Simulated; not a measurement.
EuMg2Sb2:

```
Eu Sb Mg
1.0
     4.69500    0.00000    0.00000
    -2.34750    4.06599    0.00000
     0.00000    0.00000    7.72400
Eu Sb Mg
1 2 2
Cartesian
  0.0000 0.0000 0.0000
  0.0000 2.7107 1.9534
  2.3475 1.3553 5.7706
  2.3475 1.3553 2.8517
  0.0000 2.7107 4.8723
```

Alike in all runs: program unnamed; functional PBEsol; potentials or basis built-in PAW; cutoff 420 eV (not typed: the program's choice for these potentials); k mesh 7 × 7 × 4; occupations fermi-dirac, width 0.05 eV.

The same cell was started in several ways:

```tsv
start	free energy over the lowest (meV/atom)	net moment (μB)	site or absolute moments (μB)	gap
collinear spin, ferromagnetic start of up to 8.5 μB	0.0	7.00	Eu +6.85; Sb -0.02; Mg -0.00	none (metal or under the smearing width)
no spin polarisation	1460.0	-	-	none (metal or under the smearing width)
collinear spin, ferromagnetic start of up to 7 μB	0.0	7.00	Eu +6.85; Sb -0.02; Mg -0.00	none (metal or under the smearing width)
collinear spin, random start of up to 3.66 μB	0.0	7.00	Eu +6.85; Sb -0.02; Mg -0.00	none (metal or under the smearing width)
```

Allowing spin polarisation gains 1460 meV/atom. A still lower state may exist.

Caveats: without U or exact exchange the f levels are misplaced, which can close gaps and shift moments and volumes; spin-orbit coupling is left out, which moves the levels of the heavy elements (some runs); a cell with one magnetic atom can't hold antiferromagnetic order, which such compounds often take (some runs).

Timing: 4 timed runs behind this (PBEsol single point; inputs of 5 atoms) took 7.8 to 25 s of wall time each, on 2 threads of Arm Neoverse V1. Launch command: `dft run input.yaml --threads 2 --pin off --max-ram 5632MiB --backend cpu --events-out ev --progress --plain --runs-dir out`. The hosts were shared, so the times are rough. The program was a development build.
